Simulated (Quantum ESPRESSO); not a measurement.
# BeSe (F-43m) in Quantum ESPRESSO: equation of state

How stiff is BeSe in PBE, and what volume does it want? The cell is scaled to several volumes.

Everything below comes from runs of Quantum ESPRESSO 7.5. Logs are shortened: lines on timing, memory, paths and dates and some standing lists are left out, and cuts for length are marked.

### 1 The crystal as given

Symmetry: F-43m, No. 216, cubic system. Conventional cell: a = 5.070 Å, b = 5.070 Å, c = 5.070 Å, α = 90.00°, β = 90.00°, γ = 90.00°. Se (site symmetry -43m) is surrounded by 4 Be at 2.20 Å. Around Be (site symmetry -43m) lie 4 Se at 2.20 Å.

### 2 Single point, PBE, 15.31 Å³/atom

pw.in reads:

```
&CONTROL
  calculation = 'scf'
  prefix = 'pwscf'
  outdir = './tmp'
  pseudo_dir = './pseudo'
  tstress = .true.
  disk_io = 'nowf'
/
&SYSTEM
  ibrav = 0
  nat = 2
  ntyp = 2
  ecutwfc = 55
  ecutrho = 440
  nbnd = 10
  occupations = 'smearing'
  smearing = 'fd'
  degauss = 0.00367493
/
&ELECTRONS
  conv_thr = 4d-10
  electron_maxstep = 120
  mixing_beta = 0.5
/
ATOMIC_SPECIES
Se    78.9710 Se_pbe_v1.uspp.F.UPF
Be     9.0122 be_pbe_v1.4.uspp.F.UPF
CELL_PARAMETERS angstrom
   0.0000000000    2.4832507856    2.4832507856
   2.4832507856    0.0000000000    2.4832507856
   2.4832507856    2.4832507856    0.0000000000
ATOMIC_POSITIONS crystal
Se     0.7500000000    0.7500000000    0.7500000000
Be     0.0000000000    0.0000000000    0.0000000000
K_POINTS automatic
9 9 9 0 0 0
```

Potentials or basis: SSSP 1.3 efficiency PBE.

On the command line:

```bash
> OMP_NUM_THREADS=1 mpirun -n 2 pw.x -nk 2 -in pw.in > pw.out
```

pw.out:

```text
This program is part of the open-source Quantum ESPRESSO suite
     for quantum simulation of materials; please cite
[... 13 lines left out ...]
     --------------------
     sticks:   dense  smooth     PW     G-vecs:    dense   smooth      PW
     Sum        1345     673    211                32311    11311    1989

     Using Slab Decomposition

     bravais-lattice index     =            0
     lattice parameter (alat)  =       6.6364  a.u.
     unit-cell volume          =     206.6752 (a.u.)^3
     number of atoms/cell      =            2
     number of atomic types    =            2
     number of electrons       =        10.00
     number of Kohn-Sham states=           10
     kinetic-energy cutoff     =      55.0000  Ry
     charge density cutoff     =     440.0000  Ry
     scf convergence threshold =      4.0E-10
     mixing beta               =       0.5000
     number of iterations used =            8  plain     mixing
     Exchange-correlation=  SLA  PW   PBX  PBC
                           (   1   4   3   4   0   0   0)

     celldm(1)=   6.636429  celldm(2)=   0.000000  celldm(3)=   0.000000
     celldm(4)=   0.000000  celldm(5)=   0.000000  celldm(6)=   0.000000

     crystal axes: (cart. coord. in units of alat)
               a(1) = (   0.000000   0.707107   0.707107 )
               a(2) = (   0.707107   0.000000   0.707107 )
               a(3) = (   0.707107   0.707107   0.000000 )

     reciprocal axes: (cart. coord. in units 2 pi/alat)
               b(1) = ( -0.707107  0.707107  0.707107 )
               b(2) = (  0.707107 -0.707107  0.707107 )
               b(3) = (  0.707107  0.707107 -0.707107 )

     PseudoPot. # 1 for Se read from file:
     Se_pbe_v1.uspp.F.UPF
     Pseudo is Ultrasoft + core correction, Zval =  6.0
     Generated by new atomic code, or converted to UPF format
     Using radial grid of  877 points,  6 beta functions with:
                l(1) =   0
                l(2) =   0
                l(3) =   1
                l(4) =   1
                l(5) =   2
                l(6) =   2
     Q(r) pseudized with  8 coefficients,  rinner =    1.300   1.300   1.300
                                                       1.300   1.300

     PseudoPot. # 2 for Be read from file:
     be_pbe_v1.4.uspp.F.UPF
     Pseudo is Ultrasoft, Zval =  4.0
     Generated by new atomic code, or converted to UPF format
     Using radial grid of  769 points,  6 beta functions with:
                l(1) =   0
                l(2) =   0
                l(3) =   0
                l(4) =   1
                l(5) =   1
                l(6) =   2
     Q(r) pseudized with 10 coefficients,  rinner =    1.000   1.000   1.000
                                                       1.000   1.000

     atomic species   valence    mass     pseudopotential
     Se                6.00    78.97100     Se( 1.00)
     Be                4.00     9.01220     Be( 1.00)

     24 Sym. Ops. (no inversion) found

   Cartesian axes

     site n.     atom                  positions (alat units)
         1        Se     tau(   1) = (   1.0606602   1.0606602   1.0606602  )
         2        Be     tau(   2) = (   0.0000000   0.0000000   0.0000000  )

     number of k points=    35  Fermi-Dirac smearing, width (Ry)=  0.0037
                       cart. coord. in units 2pi/alat
        k(    1) = (   0.0000000   0.0000000   0.0000000), wk =   0.0027435
        k(    2) = (   0.0785674   0.0785674  -0.0785674), wk =   0.0219479
        k(    3) = (   0.1571348   0.1571348  -0.1571348), wk =   0.0219479
        k(    4) = (   0.2357023   0.2357023  -0.2357023), wk =   0.0219479
        k(    5) = (   0.3142697   0.3142697  -0.3142697), wk =   0.0219479
        k(    6) = (   0.1571348   0.0000000  -0.0000000), wk =   0.0164609
[... 27 lines left out ...]
        k(   34) = (  -0.0000000  -0.4714045   0.6285394), wk =   0.0658436
        k(   35) = (  -0.0785674  -0.3928371   0.7071068), wk =   0.0658436

     Dense  grid:    32311 G-vectors     FFT dimensions: (  45,  45,  45)

     Smooth grid:    11311 G-vectors     FFT dimensions: (  32,  32,  32)

     Initial potential from superposition of free atoms

     starting charge       9.9998, renormalised to      10.0000
     Starting wfcs are    9 randomized atomic wfcs +    1 random wfcs

     Self-consistent Calculation

     iteration #  1     ecut=    55.00 Ry     beta= 0.50
     Davidson diagonalization with overlap
     ethr =  1.00E-02,  avg # of iterations =  4.8

     Threshold (ethr) on eigenvalues was too large:
     Diagonalizing with lowered threshold

     Davidson diagonalization with overlap
     ethr =  4.06E-04,  avg # of iterations =  1.8

     total energy              =     -71.95522465 Ry
     estimated scf accuracy    <       0.04123136 Ry

     iteration #  2     ecut=    55.00 Ry     beta= 0.50
     Davidson diagonalization with overlap
     ethr =  4.12E-04,  avg # of iterations =  1.0

     total energy              =     -71.95514606 Ry
     estimated scf accuracy    <       0.00637842 Ry

     iteration #  3     ecut=    55.00 Ry     beta= 0.50
     Davidson diagonalization with overlap
     ethr =  6.38E-05,  avg # of iterations =  3.0

     total energy              =     -71.95563385 Ry
     estimated scf accuracy    <       0.00009779 Ry

     iteration #  4     ecut=    55.00 Ry     beta= 0.50
     Davidson diagonalization with overlap
     ethr =  9.78E-07,  avg # of iterations =  7.1

     total energy              =     -71.95568549 Ry
     estimated scf accuracy    <       0.00000087 Ry

     iteration #  5     ecut=    55.00 Ry     beta= 0.50
     Davidson diagonalization with overlap
     ethr =  8.66E-09,  avg # of iterations =  6.4

     total energy              =     -71.95568748 Ry
     estimated scf accuracy    <       0.00000008 Ry

     iteration #  6     ecut=    55.00 Ry     beta= 0.50
     Davidson diagonalization with overlap
     ethr =  8.46E-10,  avg # of iterations =  3.7

     total energy              =     -71.95568752 Ry
     estimated scf accuracy    <       0.00000002 Ry

     iteration #  7     ecut=    55.00 Ry     beta= 0.50
     Davidson diagonalization with overlap
     ethr =  1.83E-10,  avg # of iterations =  2.3

     End of self-consistent calculation

          k = 0.0000 0.0000 0.0000 (  1411 PWs)   bands (ev):

   -92.5599  -7.8106   6.7252   6.7252   6.7252  11.7107  11.7107  11.7108
    11.9101  19.3394

          k = 0.0786 0.0786-0.0786 (  1429 PWs)   bands (ev):

   -92.5599  -7.6689   5.5225   6.5206   6.5206  11.6265  12.0400  12.0400
    13.2324  19.3777

          k = 0.1571 0.1571-0.1571 (  1417 PWs)   bands (ev):

   -92.5598  -7.2696   3.4430   6.0973   6.0973  11.5615  12.6164  12.6164
    15.3473  18.1437

          k = 0.2357 0.2357-0.2357 (  1423 PWs)   bands (ev):

   -92.5598  -6.7147   1.5940   5.7178   5.7178  11.4947  12.8039  12.8039
    16.7227  19.0241

          k = 0.3143 0.3143-0.3143 (  1434 PWs)   bands (ev):

   -92.5598  -6.2558   0.4569   5.5076   5.5076  11.4521  12.7199  12.7199
    16.9825  20.7270

          k = 0.1571 0.0000-0.0000 (  1427 PWs)   bands (ev):

   -92.5599  -7.6216   5.7616   6.1212   6.1212  11.2697  12.6212  12.6212
    13.0670  17.2837

          k = 0.2357 0.0786-0.0786 (  1412 PWs)   bands (ev):

   -92.5598  -7.3074   4.0793   5.6220   5.8794  11.3513  12.8143  13.4181
    14.2888  17.0430

          k = 0.3143 0.1571-0.1571 (  1420 PWs)   bands (ev):

   -92.5598  -6.7978   2.2151   5.2652   5.4310  11.6003  12.9345  13.7324
    14.9835  18.6479

          k = 0.3928 0.2357-0.2357 (  1429 PWs)   bands (ev):

   -92.5598  -6.2836   0.8552   4.9796   5.1475  11.6724  12.8726  13.5192
    16.3683  19.2852

          k =-0.2357-0.3928 0.3928 (  1433 PWs)   bands (ev):

   -92.5598  -6.1092   0.4648   4.6945   5.2846  11.7975  12.8559  13.2368
    17.3478  19.6565

          k =-0.1571-0.3143 0.3143 (  1427 PWs)   bands (ev):

   -92.5598  -6.4387   1.2272   4.6560   5.6403  11.9906  13.0191  13.0397
    16.6683  18.3510

          k =-0.0786-0.2357 0.2357 (  1413 PWs)   bands (ev):

   -92.5598  -6.9835   2.7866   4.9090   6.1171  12.0950  12.7027  13.1658
    15.3659  17.1774

          k =-0.0000-0.1571 0.1571 (  1412 PWs)   bands (ev):

   -92.5599  -7.4407   4.5188   5.5575   6.5092  11.9411  12.1567  12.6857
    14.3193  17.4285

          k = 0.3143 0.0000-0.0000 (  1411 PWs)   bands (ev):

   -92.5598  -7.0887   4.0025   5.0548   5.0548  10.5882  13.0517  14.5775
    14.5775  17.1430

          k = 0.3928 0.0786-0.0786 (  1421 PWs)   bands (ev):

   -92.5598  -6.6630   2.7178   4.5672   4.6546  10.6174  12.7341  14.9984
    15.3263  19.0017

          k = 0.4714 0.1571-0.1571 (  1420 PWs)   bands (ev):

   -92.5598  -6.1731   1.4764   3.9065   4.5259  10.8432  13.7609  14.8916
    15.2603  20.5211

          k =-0.1571-0.4714 0.4714 (  1438 PWs)   bands (ev):

   -92.5598  -5.8950   0.8878   3.3584   4.6902  11.0938  14.6510  14.8321
    15.9199  19.0035

          k =-0.0786-0.3928 0.3928 (  1429 PWs)   bands (ev):

   -92.5598  -6.0591   1.2270   3.1523   5.1110  11.5708  14.3212  14.5344
    16.8058  18.4599

          k =-0.0000-0.3143 0.3143 (  1424 PWs)   bands (ev):

   -92.5598  -6.5207   2.0947   3.5898   5.6725  12.1517  13.5380  14.1098
    15.3217  17.0410

          k = 0.4714 0.0000-0.0000 (  1427 PWs)   bands (ev):

   -92.5598  -6.3443   2.3336   4.1888   4.1888   9.7955  11.6001  16.8441
    16.8441  19.6915

          k = 0.5500 0.0786-0.0786 (  1419 PWs)   bands (ev):

   -92.5598  -5.9537   1.6366   3.5316   3.9970   9.8749  11.6929  17.2820
    17.3708  21.3598

          k =-0.0786-0.5500 0.5500 (  1432 PWs)   bands (ev):

   -92.5598  -5.6935   1.3874   2.5445   4.1153  10.2778  13.2132  16.9431
    17.1194  19.5846

          k =-0.0000-0.4714 0.4714 (  1430 PWs)   bands (ev):

   -92.5598  -5.7437   1.5576   2.0622   4.5202  10.8259  15.6107  15.9062
    16.6776  17.2979

          k = 0.6285 0.0000-0.0000 (  1407 PWs)   bands (ev):

   -92.5598  -5.7211   1.2272   3.7262   3.7262   9.1839  10.9253  18.9168
    18.9168  21.9464

          k =-0.0000-0.6285 0.6285 (  1410 PWs)   bands (ev):

   -92.5598  -5.6128   1.1693   3.1622   3.7683   9.5537  11.3909  18.7023
    18.8701  20.9053

          k = 0.3143 0.1571-0.0000 (  1411 PWs)   bands (ev):

   -92.5598  -6.9351   3.1255   4.5410   5.6351  11.5055  13.3066  13.8815
    14.4088  17.7385

          k = 0.3928 0.2357-0.0786 (  1418 PWs)   bands (ev):

   -92.5598  -6.4264   1.8111   3.9525   5.1715  11.9648  13.0483  14.3818
    15.1055  18.8243

          k =-0.2357-0.3928 0.5500 (  1423 PWs)   bands (ev):

   -92.5598  -6.0168   0.8720   3.7881   4.7897  12.1321  12.6712  15.0108
    16.3653  18.6274

          k = 0.4714 0.1571-0.0000 (  1431 PWs)   bands (ev):

   -92.5598  -6.2444   2.0289   3.7071   4.3200  10.7974  12.4545  15.0430
    16.8068  20.0265

          k =-0.1571-0.4714 0.6285 (  1433 PWs)   bands (ev):

   -92.5598  -5.8548   1.4296   3.0412   3.9752  11.3035  13.4515  14.6923
    17.3188  19.2652

          k =-0.0786-0.3928 0.5500 (  1434 PWs)   bands (ev):

   -92.5598  -5.7435   1.3070   2.5826   4.1100  11.7227  13.9522  15.9078
    16.3553  17.6732

          k = 0.0000-0.3143 0.4714 (  1423 PWs)   bands (ev):

   -92.5598  -5.9987   1.5709   2.8006   4.6022  12.3302  13.1995  14.7743
    16.7101  18.4826

          k =-0.0786-0.5500 0.7071 (  1428 PWs)   bands (ev):

   -92.5598  -5.6871   1.3648   3.2684   3.4348  10.2580  11.8241  17.0039
    18.5353  20.7717

          k =-0.0000-0.4714 0.6285 (  1422 PWs)   bands (ev):

   -92.5598  -5.6010   1.5560   2.3558   3.5689  11.0267  13.2693  16.1787
    16.9948  19.8413

          k =-0.0786-0.3928 0.7071 (  1425 PWs)   bands (ev):

   -92.5598  -5.6251   1.6925   2.4146   3.2356  12.6466  13.5626  14.4693
    16.2697  19.7885

     the Fermi energy is     8.0081 ev

!    total energy              =     -71.95568752 Ry
     estimated scf accuracy    <          4.8E-11 Ry
     smearing contrib. (-TS)   =      -0.00000000 Ry
     internal energy E=F+TS    =     -71.95568752 Ry

     The total energy is F=E-TS. E is the sum of the following terms:
     one-electron contribution =     -15.05364645 Ry
     hartree contribution      =       7.53373544 Ry
     xc contribution           =     -34.93166527 Ry
     ewald contribution        =     -29.50411123 Ry

     convergence has been achieved in   7 iterations

     Computing stress (Cartesian axis) and pressure

          total   stress  (Ry/bohr**3)                   (kbar)     P=      122.39
   0.00083198   0.00000000  -0.00000000          122.39        0.00       -0.00
   0.00000000   0.00083198  -0.00000000            0.00      122.39       -0.00
  -0.00000000  -0.00000000   0.00083198           -0.00       -0.00      122.39

=------------------------------------------------------------------------------=
   JOB DONE.
=------------------------------------------------------------------------------=
```

Wall time 4.4 s (2 MPI ranks of AMD EPYC 9R45 (Zen 5), shared host); peak memory 0.28 GiB.

What came out:

- Free energy: -979.0070 eV
- Pressure: 12.2 GPa
- Band gap on the k mesh: 2.46 eV, indirect (least direct gap 4.99 eV)

Caveat: an odd mesh through Γ misses points on the zone boundary, where band edges often lie.

### 3 Single point, PBE, 15.64 Å³/atom

pw.in: that of step 2 with these lines changed.

```diff
@@ -28,5 +28,5 @@
 CELL_PARAMETERS angstrom
-   0.0000000000    2.4832507856    2.4832507856
-   2.4832507856    0.0000000000    2.4832507856
-   2.4832507856    2.4832507856    0.0000000000
+   0.0000000000    2.5007390434    2.5007390434
+   2.5007390434    0.0000000000    2.5007390434
+   2.5007390434    2.5007390434    0.0000000000
 ATOMIC_POSITIONS crystal
```

Potentials or basis: SSSP 1.3 efficiency PBE.

On the command line:

```bash
> OMP_NUM_THREADS=1 mpirun -n 2 pw.x -nk 2 -in pw.in > pw.out
```

Run time: 4.3 s. Hardware: 2 MPI ranks of AMD EPYC 9R45 (Zen 5), shared host; peak memory 0.28 GiB.

Results (log left out):

- Free energy: -979.0518 eV
- Pressure: 9.8 GPa
- Band gap on the k mesh: 2.51 eV, indirect (least direct gap 5.00 eV)

Caveat: an odd mesh through Γ misses points on the zone boundary, where band edges often lie.

### 4 Single point, PBE, 15.96 Å³/atom

pw.in: that of step 3 with these lines changed.

```diff
@@ -28,5 +28,5 @@
 CELL_PARAMETERS angstrom
-   0.0000000000    2.5007390434    2.5007390434
-   2.5007390434    0.0000000000    2.5007390434
-   2.5007390434    2.5007390434    0.0000000000
+   0.0000000000    2.5179860645    2.5179860645
+   2.5179860645    0.0000000000    2.5179860645
+   2.5179860645    2.5179860645    0.0000000000
 ATOMIC_POSITIONS crystal
```

On the command line:

```bash
> OMP_NUM_THREADS=1 mpirun -n 2 pw.x -nk 2 -in pw.in > pw.out
```

Run time: 4.5 s. Hardware: 2 MPI ranks of AMD EPYC 9R45 (Zen 5), shared host; peak memory 0.28 GiB.

It converged, with:

```
Free energy            : -979.0871 eV
Pressure               : 7.6 GPa
Band gap on the k mesh : 2.56 eV, indirect (least direct gap 4.85 eV)
```

Caveat: an odd mesh through Γ misses points on the zone boundary, where band edges often lie.

(Continued in part 2 of 2.)
